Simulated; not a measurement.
# Sn₂Pt under pressure: fit and missing row

Sn₂Pt, Fm-3m, a = 6.480 Å. The structure is a COD entry; whether it is the stable form wasn't checked. The program: r2SCAN, PAW, 500 eV, Γ-centred 12×12×12 mesh on 3 atoms, Gaussian smearing 0.10 eV; no spin polarisation. Cell and atoms are relaxed at each pressure, and no other structure is tried, so the rows at high pressure may lie past a change of phase.

| V (Å³/atom) | P (GPa) |
| --- | --- |
| 18.281 | 40.00 |
| 19.836 | 19.97 |
| ? | 10.00 |
| 21.729 | 5.00 |
| 22.268 | 2.00 |
| 22.679 | -0.01 |
| 23.117 | -1.93 |

Question: Take V0 = 22.679 Å³/atom, count pressures from its P0 = -0.01 GPa, fit the third-order Birch–Murnaghan form to the other rows, and predict the missing volume.

Answer: With the Eulerian strain f = ½[(V0/V)^(2/3) − 1] and y = (P − P0)/[3f(1 + 2f)^(5/2)], the form is the line y = B0 + 1.5 B0 (B0′ − 4) f. Rows (f, y): 0.07728, 120.5; 0.04670, 114.1; 0.01447, 107.5; 0.00613, 106.0; -0.00634, 104.2. Means f = 0.02765, y = 110.46; Σ(Δf)² = 0.004618, ΣΔfΔy = 0.9154; the slope is their ratio. y = 105.0 + 198.2 f GPa, so B0 = 105.0 GPa and B0′ = 4 + 2 × (198.2)/(3 × 105.0) = 5.26. P = 10.00 GPa is met at f = 0.02658 (y = 110.27), so V = V0 (1 + 2f)^(−3/2) = 20.983 Å³/atom. The run gave 20.980 Å³/atom, so the fit is 0.003 Å³/atom too high, within twice the rms miss on the fitted rows (0.003 Å³/atom).

Spin–orbit coupling is left out, which can shift energies with elements as heavy as these.

Cost: 7 of the runs behind this (inputs of 3 atoms) took 43 to 86 s of wall time each (median 72 s), on one thread of Arm Neoverse V1 or Arm Neoverse V2. For example: r2SCAN cell relaxation, 86 s. Launch command: `dft run input.yaml --threads 1 --pin off --max-ram 2560MiB --backend cpu --events-out ev --progress --plain --runs-dir out`. The hosts were shared, and the program was a development build.
